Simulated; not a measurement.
Crystal: TiPt.

```
Pt Ti
1.0
     3.19200    0.00000    0.00000
     0.00000    3.19200    0.00000
     0.00000    0.00000    3.19200
Pt Ti
1 1
Direct
  0.00000 0.00000 0.00000
  0.50000 0.50000 0.50000
```

Base run:

```yaml
Program: an electronic-structure code
Functional: PBE
Potentials_or_basis: built-in PAW
Cutoff: "420 eV (not typed: the program's choice for these potentials)"
k_mesh: 8 × 8 × 8
Occupations: fermi-dirac, width 0.05 eV
Spin: no spin polarisation
```

Its results: band gap on the k mesh none (metal or under the smearing width); pressure -1.9 GPa.

Question: The run is repeated on the same cell with these changes: hubbard terms from none to Pt d U = 5 eV, Ti d U = 5 eV; hubbard projectors from none to ortho-atomic (the default). What comes out?

Answer: Band gap on the k mesh none (metal or under the smearing width); pressure 9.6 GPa.

Caveats: U without spin polarisation on a metal has little footing (some runs); the U is typed as a test and isn't derived for this compound (some runs).

Cost: of two timed runs behind this (inputs of 2 atoms), the shorter took 1.6 s of wall time and the longer 3 s, on 2 threads of Arm Neoverse V1. The hosts were shared with other jobs. The program was a development build.
